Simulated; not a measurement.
**InTe: a single-point run**

Aim: a sound single-point run of InTe. The structure is shown as the input types it.

Computed with an electronic-structure code (DFT, PBE, all-electron LAPW, scalar-relativistic, unless a step's input says otherwise).

### 1 The system as given

Symmetry: I4mm, No. 107, tetragonal system. Conventional cell: a = 4.080 Å, b = 4.080 Å, c = 5.770 Å, α = 90.00°, β = 90.00°, γ = 90.00°. Around In (site symmetry 4mm) lie 6 Te at 2.85 to 2.92 Å. Around Te (site symmetry 4mm) lie 6 In at 2.85 to 2.92 Å.

As a file:

```
In Te
1.0
     0.00000    2.88500    2.88500
     2.88500    0.00000    2.88500
     2.88500    2.88500    0.00000
In Te
1 1
Direct
  0.99480 0.00520 0.00520
  0.50000 0.50000 0.50000
```

### 2 Running it

Input file input.yaml:

```yaml
crystal:
  lattice:
    - [0.0, 2.885, 2.885]
    - [2.885, 0.0, 2.885]
    - [2.885, 2.885, 0.0]
  atoms:
    - { symbol: In, position: [-0.0051993068, 0.0051993068, 0.0051993068] }
    - { symbol: Te, position: [0.5, 0.5, 0.5] }
kpoints:
  mp_grid: { grid: [1, 1, 1] }
scf:
  occupations: { method: fermi_dirac, width: 0.03 }
  max_iter: 80
hamiltonian:
  xc: pbe
  pseudopotentials: { kind: all_electron, lapw: { basis_error: 0.0005 } }
output:
  forces: true
  stress: true
  eigenvalues: true
```

Run with:

```console
$ dft run input.yaml --threads 1 --pin off --max-ram 2048MiB --backend cpu --events-out ev --progress --plain --runs-dir out
```

The log of the run:

```text
LAPW: plane waves up to 8.275 Å⁻¹, error target 5.0e-4 eV per atom; small_component_spin mean_spin; In in spheres of 1.438 Å, 21 of its electrons in bands, Dirac shells []; Te in spheres of 1.417 Å, 24 of its electrons in bands, Dirac shells []
Engine: dft
Pseudopotentials: kind: all_electron
Pseudopotential: In, LAPW, valence charge 21, Koelling and Harmon's equation, gaussian nucleus
Pseudopotential: Te, LAPW, valence charge 24, Koelling and Harmon's equation, gaussian nucleus
Functional definition: PBE
  parameter kappa = 0.804
  parameter beta = 0.06672455060314922
  exchange = pbe_x(kappa = kappa, mu = beta*pi^2/3)
  correlation = pbe_c(beta = beta)
Crystal: 2 atoms, lattice volume = 48.025 Å³
Basis set: ecut = 260.88057144251115 eV, 459 PW (Γ), exchange–correlation at level 2
Bands: 27, of which v1, the nominal top of the filled ones, is band 23 counted from 1 (22 counted from 0)
Symmetry: 8 space group operations
Space group: I4mm (ITA 107), of the structure as read, at distance tolerance 3.6e-5 Å
k-points: 1
Non-local potential: In, projectors of the file, none
Non-local potential: Te, projectors of the file, none
Initial density: superposition of atomic densities (chi_scale 0.1, normalization cell, long waves kept (reshape's long-wave potential 0.00 eV rms))
Initial wavefunctions: plane waves of lowest kinetic energy (no species holds an atomic orbital)
Functional: x = pbe(κ = 0.804, μ = 0.2195149727645171), c = pbe(β = 0.06672455060314922)
iter 1 solved again at ethr=7.27e-3 eV; its pass at ethr=1.00e-1 eV (dr2=3.27e0 eV) is discarded
SCF iter   1: F=—  HF=-344918.779102 eV  |F-HF|=—  |Δ(HF+E_count)|=         —  Δρ=6.05e-2  dr2=3.27e0  ethr=7.27e-3  ⟨swp⟩=2.0  Hψ=172  notcnv=0
preconditioner: auto → none  [insulator: Δε(μ)=6.494 eV  Ē_g=14.937 eV  σ=0.030 eV  W_gap=0.50  n_scr=14 (ndim 8)  ℏωp=23.4 eV  f_vac=0.000  D(μ)=16.67/eV (n_scr^D=410)  ε∞_Penn≈3.4]
iter 2 solved again at ethr=7.00e-4 eV; its pass at ethr=7.27e-3 eV (dr2=3.15e-1 eV) is discarded
SCF iter   2: F=—  HF=-344917.717491 eV  |F-HF|=—  |Δ(HF+E_count)|=    1.06e0  Δρ=2.33e-2  dr2=3.15e-1  ethr=7.00e-4  ⟨swp⟩=2.0  Hψ=143  notcnv=0
SCF iter   3: F=—  HF=-344917.663063 eV  |F-HF|=—  |Δ(HF+E_count)|=   5.44e-2  Δρ=1.21e-2  dr2=9.10e-2  ethr=7.00e-4  ⟨swp⟩=2.0  Hψ=83  notcnv=0
SCF iter   4: F=—  HF=-344917.690841 eV  |F-HF|=—  |Δ(HF+E_count)|=         —  Δρ=5.34e-3  dr2=1.87e-2  ethr=2.02e-4  ⟨swp⟩=2.0  Hψ=83  notcnv=0
the basis was enlarged: its passes take 295.6 KiB over the memory plan, 1 of 1 planned eigensolver slots
SCF iter   5: F=—  HF=-344917.696375 eV  |F-HF|=—  |Δ(HF+E_count)|=   5.53e-3  Δρ=1.39e-3  dr2=1.24e-3  ethr=4.15e-5  ⟨swp⟩=3.0  Hψ=84  notcnv=0
SCF iter   6: F=—  HF=-344917.696877 eV  |F-HF|=—  |Δ(HF+E_count)|=   5.01e-4  Δρ=3.11e-4  dr2=5.55e-5  ethr=2.76e-6  ⟨swp⟩=3.0  Hψ=81  notcnv=0
SCF iter   7: F=—  HF=-344917.696945 eV  |F-HF|=—  |Δ(HF+E_count)|=   6.84e-5  Δρ=1.23e-4  dr2=4.22e-6  ethr=1.23e-7  ⟨swp⟩=3.0  Hψ=81  notcnv=0
SCF iter   8: F=-344917.696958 eV  HF=-344917.696958 eV  |F-HF|=8.75e-8  |Δ(HF+E_count)|=   1.31e-5  Δρ=1.16e-5  dr2=3.89e-8  ethr=9.37e-9  ⟨swp⟩=3.0  Hψ=84  notcnv=0
SCF 1 converged in 8 iterations: F = -344917.696958 eV  dr2 = 3.89e-8
SCF converged after 8 iterations
Free energy (F): -344917.696958 eV
Harris-Foulkes:  -344917.696958 eV  (|F-HF|=8.75e-8)
Internal energy: -344917.655369 eV  (E = F + TS)
E sigma→0 (E₀):  -344917.676164 eV
Entropy (-TS):   -0.041589 eV (-20.794 meV/atom)
Fermi energy:    15.928685 eV
--- Per-component energies (eV) ---
  E_band       = -1442.679724
  E_kinetic    = 363291.493179
  E_xc         = -9151.777472
  E_electrostatic = -699057.371077  (all electrons and nuclei)
  E_smearing   = -0.041589  (= −TS)
  E_closure    = 0.000000  (closes the sum)
  E_atoms      = -344924.661949  (free atoms, spherical and without spin; not in F)
  Σ components = -344917.696958   (vs F -344917.696958, Δ=0.00e0)
  Basis errors (estimates in eV, not in F): energy 2.0e-4 per atom: plane waves 1.8e-4 (9.7e-5 summed), levels above the bands 1.1e-94, relativity 3.0e-8, radial functions 2.3e-5, core shells 5.9e-8; eigenvalues (radial functions only) 4.3e-7; not estimated: angular momenta, meshes, grids; target (lapw.basis_error) 5.0e-4; muffin-tin radii In 1.438 Å, Te 1.417 Å
--- Forces (eV/Å), atoms counted from 1 ---
  atom   1  In    -0.40291884     0.00000000     0.00000000
  atom   2  Te     0.40295254    -0.00000000     0.00000000
  max |Σ_I F_I| component: 3.37e-5 eV/Å
--- Stress (GPa, compression-positive) ---
       69.603859      -0.000000       0.000000
       -0.000000      69.482304       0.000000
        0.000000       0.000000      69.482304
  P = ⅓ Tr σ = 69.5228 GPa (695.228 kbar)
--- Band table (eV) ---
  k-point 0: bands = ["-140.9048", "-100.2314", "-90.9666", "-90.9664", "-90.9664", "-58.6918", "-58.6918", "-58.6915", "-18.4256", "-18.4256", "-18.4253", "-18.4014", "-18.4010", "0.7346", "0.7346", "0.7346", "0.7631", "0.7634", "3.1983", "15.3173", "15.3197", "15.3197", "15.9287", "22.3065", "22.3065", "22.3983", "22.4201"]
```

Wall time 2.5 s (1 thread of Arm Neoverse V1, shared host); peak memory 0.22 GiB.

### 3 A second look at the input

The program finished normally. It gives a pressure of 70 GPa, which is large; a structure far from rest gives such values too, whatever the setting.

Look at the input: kpoints.mp_grid.grid is [1, 1, 1]. One k-point can't sample the Brillouin zone of so small a cell.

To check: set kpoints.mp_grid.grid to [10, 10, 10].

### 4 Second run, to compare

Besides the cure, the input differs in scf.max_iter.

input.yaml: that of step 2 with these lines changed.

```diff
@@ -9,6 +9,5 @@
 kpoints:
-  mp_grid: { grid: [1, 1, 1] }
+  mp_grid: { grid: [10, 10, 10] }
 scf:
   occupations: { method: fermi_dirac, width: 0.03 }
-  max_iter: 80
 hamiltonian:
```

Run with:

```console
$ dft run input.yaml --threads 1 --pin off --max-ram 2048MiB --backend cpu --events-out ev --progress --plain --runs-dir out
```

From the output:

```text
[...]
Basis set: ecut = 260.88057144251115 eV, 459 PW (Γ), exchange–correlation at level 2
[...]
k-points: 102 of 1000 (time reversal used)
[...]
SCF iter   1: F=—  HF=-344930.319487 eV  |F-HF|=—  |Δ(HF+E_count)|=         —  Δρ=1.47e-2  dr2=1.53e-1  ethr=3.39e-4  ⟨swp⟩=3.0  Hψ=18012  notcnv=0
preconditioner: auto → none  [insulator: Δε(μ)=0.231 eV  Ē_g=14.986 eV  σ=0.030 eV  W_gap=0.82  n_scr=14 (ndim 8)  ℏωp=23.4 eV  f_vac=0.000  D(μ)=0.23/eV (n_scr^D=0)  ε∞_Penn≈3.4]
[...]
SCF iter   2: F=—  HF=-344930.268976 eV  |F-HF|=—  |Δ(HF+E_count)|=   5.05e-2  Δρ=5.64e-3  dr2=1.20e-2  ethr=2.67e-5  ⟨swp⟩=2.0  Hψ=14178  notcnv=0
[...]
SCF iter   5: F=—  HF=-344930.269014 eV  |F-HF|=—  |Δ(HF+E_count)|=   3.28e-5  Δρ=3.56e-5  dr2=6.70e-7  ethr=1.81e-7  ⟨swp⟩=2.8  Hψ=8213  notcnv=0
SCF iter   6: F=-344930.269015 eV  HF=-344930.269015 eV  |F-HF|=3.64e-8  |Δ(HF+E_count)|=   1.09e-6  Δρ=8.91e-6  dr2=5.44e-8  ethr=1.49e-9  ⟨swp⟩=3.0  Hψ=8500  notcnv=0
[...]
SCF converged after 6 iterations
Free energy (F): -344930.269015 eV
[...]
E sigma→0 (E₀):  -344930.268634 eV
[...]
Fermi energy:    16.702876 eV
[...]
  P = ⅓ Tr σ = 19.7441 GPa (197.441 kbar)
[...]
```

It took 50 s on 1 thread of Arm Neoverse V1, shared host; peak memory 0.47 GiB.

| run | ending | energy change | pressure (GPa) | gap (eV) | force (eV/Å) | cycles | time |
| --- | --- | --- | --- | --- | --- | --- | --- |
| first try | converged | +6.29 eV/atom | 69.5 | 0.00 | 0.40 | 8 | 2.5 s |
| second try | converged | 0 | 19.7 | 0.00 | 0.15 | 6 | 50 s |

### 5 What came out

| quantity | value |
| --- | --- |
| first try | converged, 8 SCF cycles |
| fault in the input | one k-point |
| second try | converged, 6 SCF cycles |
| total energy | -344930.2690 eV |
| pressure | 19.74 GPa |
| gap on the mesh | none (metal on this mesh) |
| largest force | 0.152 eV/Å |

Both runs converge, but the first lies +6.29 eV/atom from the second; on mending, the pressure goes from 69.5 to 19.7 GPa, the largest force goes from 0.40 to 0.15 eV/Å. The second, on usual settings, is the one to trust of the two, though its own convergence isn't tested here. The largest force in the second run is 0.152 eV/Å, so the atoms are not at their relaxed places. The structure is not at rest: the sound run finds 20 GPa, so these are no properties of the relaxed crystal. 
